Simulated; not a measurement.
ZrAl3 under changes of volume

One of the cells (17.430 Å³/atom); the others are scaled copies at fixed shape and fractional positions:

```xyz
4
Lattice="-1.9723 1.9723 4.4809 1.9723 -1.9723 4.4809 1.9723 1.9723 -4.4809" Properties=species:S:1:pos:R:3 pbc="T T T"
Zr    0.0000    0.0000    0.0000
Al    1.9723    0.0000    2.2405
Al    0.0000    1.9723    2.2405
Al    0.0000    0.0000    4.4809
```

The cell comes from a database or a generator and needn't be the stable form of this composition.

| Property | Result |
| --- | --- |
| Program | unnamed code |
| Functional | PBE |
| Potentials or basis | built-in PAW |
| Cutoff | 420 eV (not typed: the program's choice for these potentials) |
| k mesh | 10 × 10 × 10 |
| Occupations | fermi-dirac, width 0.05 eV |
| Spin | no spin polarisation |

```csv
volume (Å³/atom),energy over the lowest point (meV/atom),pressure (GPa)
16.384,?,?
16.733,17.68,6.3
17.081,6.72,3.8
17.430,0.99,1.5
17.778,0.00,-0.6
18.127,3.29,-2.4
18.476,10.46,-4.1
```

What does the run at 16.384 Å³/atom give?

Energy over the lowest point 34.41 meV/atom; pressure 9.1 GPa.

Worked out: A Birch-Murnaghan fit of order 3 (a polynomial in V^(-2/3)) to the other rows has its minimum at 17.68 Å³/atom with B0 = V·E''(V) = 103 GPa and B' = 4.2 at fixed shape and positions, which overstates the stiffness. It gives 34.49 meV/atom at 16.384 Å³/atom, against the run's 34.41, and -dE/dV = 9.2 GPa, against 9.1.

Energies are extrapolated to zero smearing.

Timing: 7 timed runs behind this (PBE single point; inputs of 4 atoms) needed 1.8 to 3 s of wall time each (median 2 s), on 2 threads of Intel Xeon 6975P-C (Granite Rapids). Launch command: `dft run input.yaml --threads 2 --pin off --max-ram 5120MiB --backend cpu --events-out ev --progress --plain --runs-dir out`. The hosts were shared, and the program was a development build.
